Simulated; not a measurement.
The elements of this relaxed trial crystal are hidden behind letters.

```
lattice vectors (Å)
   0.0000    2.7392    2.7392
   2.7392    0.0000    2.7392
   2.7392    2.7392    0.0000
fractional positions
X 0.5000 0.5000 0.5000
Z 0.0000 0.0000 0.0000
```

Level of theory: DFT PBE, scalar-relativistic, plane waves, PAW. The final run on the 2-atom cell used 420 eV, a Γ-centred 18×18×18 mesh, 0.10 eV smearing and no spin polarisation.

- Space group: Fm-3m (No. 225)
- Conventional cell: a = 5.478 Å
- Volume per atom: 20.55 Å³
- Density: 6.62 g/cm³
- Energy over the elements: −0.75 eV/atom
- Gap on the 18×18×18 mesh of the 2-atom cell: 0 eV (a metal)

Energies are uncorrected and count from the elements' standard states at the same level.

Q: X is a d-block element of period 5 and Z is a p-block element of period 4. Which elements are they?

A: X = Zr, Z = Ge, so the formula is ZrGe, here in the rock salt type. Density times volume gives a mean mass of 6.62 × 20.55/1.6605 = 81.9 u per atom, and this set has 81.9 u. Zr is surrounded by 6 Ge at 2.74 Å; Ge has 6 Zr at 2.74 Å. Other sets within the hints have nearly the same mass, so mass alone doesn't settle it; this one was computed.

A later test with randomly moved atoms came back to the same energy, though modes that don't fit the test's cell weren't probed. Another cell of ZrGe relaxed alike, in Pnma (a Materials Project cell), lies 62 meV/atom lower, so this cell isn't the stable form at this level.

Wall time of the runs, where recorded: PBE single point (2 runs, 2 atoms), 1.8 to 3.4 s each; PBE cell relaxation (3 runs, 2 to 8 atoms), 8.4 s to 12 min each. They ran on one thread of Intel Xeon at 2.7 GHz. Launch command: `dft run input.yaml --threads 1 --pin off --max-ram 2560MiB --backend cpu --events-out ev --progress --plain --runs-dir out`. This isn't a like-for-like benchmark. The hosts were shared with other jobs. The program was a development build.
